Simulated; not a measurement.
**MnSe: single point, RPBE + D4, ferromagnetic start (computed with an electronic-structure code, plane waves, PAW)**

```
Mn Se
1.0
     0.00000    2.91000    2.91000
     2.91000    0.00000    2.91000
     2.91000    2.91000    0.00000
Mn Se
1 1
Cartesian
  0.0000 0.0000 0.0000
  4.3650 4.3650 4.3650
```

Launched as:

```bash
dft run input.yaml --threads 4 --pin off --max-ram 8192MiB --backend cpu --events-out ev --progress --plain --runs-dir out
```

The input:

```yaml
crystal:
  lattice:
    - [0.0, 2.9099991734, 2.9099991734]
    - [2.9099991734, 0.0, 2.9099991734]
    - [2.9099991734, 2.9099991734, 0.0]
  atoms:
    - { symbol: Mn, position: [0.0, 0.0, 0.0], spin: 4.62 }
    - { symbol: Se, position: [0.75, 0.75, 0.75] }
basis:
  ecutwfc: 420
  ecutrho_ratio: 4
kpoints:
  mp_grid: { grid: [8, 8, 8] }
hamiltonian:
  xc: rpbe
  dispersion: d4
scf:
  occupations: { method: gaussian, width: 0.05 }
output:
  forces: true
  stress: true
  eigenvalues: true
  populations: true
magnetization:
  spin_polarized: true
checkpoint:
  read: start.run
  write: ck
  compress: false
  write_wavefunctions: false
  write_every: 100000
```

start.run holds the converged state of an earlier run of the same cell (PBE, ferromagnetic start, 8×8×8 mesh).

Output (shortened):

```
Warning: checkpoint.read: hamiltonian.xc differs: saved pbe, current rpbe; the SCF iterates under this deck's functional from the saved state
Engine: dft, aarch64-unknown-linux-gnu
Crystal: 2 atoms, lattice volume = 49.284 Å³
Basis set: ecut = 420 eV, 941 PW (Γ), exchange–correlation on 60×60×60 points (8 copies of the dense FFT grid, shifted against one another)
Symmetry: 24 space group operations
Space group: F-43m (ITA 216), of the structure as read, at distance tolerance 3.7e-5 Å
Magnetic group: BNS 216.74 (UNI 1576), of the structure as read, at distance tolerance 3.7e-5 Å
k-points: 29 of 512 (time reversal used)
Starting moments: Σ|m| = 4.62 μB on 1 of 2 sites; this step starts from the density that it was given
Initial wavefunctions: pseudopotential atomic-orbital guess
Functional: x = rpbe, c = pbe(β = 0.06672455060314922)
[…]
SCF iter   7: F=-9380.783671 eV  HF=-9380.783671 eV  |F-HF|=6.10e-9  |Δ(HF+E_count)|=   2.33e-6  Δρ=6.51e-6 (↑4.33e-6 ↓6.51e-6)  dr2=3.62e-8  dr2_m=4.15e-9  M=4.965 μB ∫|m|=4.968 μB  ethr=3.23e-10  ⟨swp⟩=3.9  Hψ=5876  notcnv=0
SCF 1 converged in 7 iterations: F = -9380.783671 eV  dr2 = 3.62e-8
  greatest PAW one-centre occupation: 1.003 electrons in one spin orbital (limit 2), on the Mn atom at site 0 (counted from 0), in its partial waves of l = 1
SCF converged after 7 iterations
Magnetization: 4.9654 μB (17.9827 up, 13.0173 down)
Absolute magnetization: 4.9655 μB (∫|ρ↑−ρ↓|, with the PAW one-centre terms)
Spin contamination: 0.0176 ħ² per cell (⟨S²⟩ above its minimum at these occupations)
Per-site moments (μB) at R_I (Å): [(4.254315016615917, 1.0395549487768982), (0.09184085916213194, 1.0395549487768982)]
Free energy (F): -9380.783671 eV
Harris-Foulkes:  -9380.783671 eV  (|F-HF|=6.10e-9)
Internal energy: -9380.782416 eV  (E = F + TS)
E sigma→0 (E₀):  -9380.783044 eV
Entropy (-TS):   -0.001256 eV (-0.628 meV/atom)
Fermi energy:    8.556865 eV
--- Forces (eV/Å), atoms counted from 1 ---
  atom   1  Mn    -0.00000000     0.00000000    -0.00000000
  atom   2  Se     0.00000000    -0.00000000    -0.00000000
--- Stress (GPa, compression-positive) ---
        0.435848      -0.000000      -0.000000
        0.000000       0.435848       0.000000
       -0.000000       0.000000       0.435848
  P = ⅓ Tr σ = 0.4358 GPa (4.358 kbar)
--- Löwdin populations: 2 sites ---
  site symbol       q [e]    m [muB]
     0     Mn     13.9564     4.6054
     1     Se     16.8938     0.2691
  spilling = 0.004832 (of n_electrons = 31.000000)
```

In short: gap on the mesh zero (metallic on this mesh); pressure 0.4 GPa; largest spin moment of an atom 4.25 μB, counted in the atom's sphere (Löwdin populations divide the density otherwise); dispersion energy -1.274 eV a cell.

Time: 2 s on 4 threads of Arm Neoverse V2, on a shared host, peak memory 0.39 GiB, from a saved state.

Caveats: only parallel moments were run, and the real order may differ, which changes gaps; the run went on from an earlier run's state.
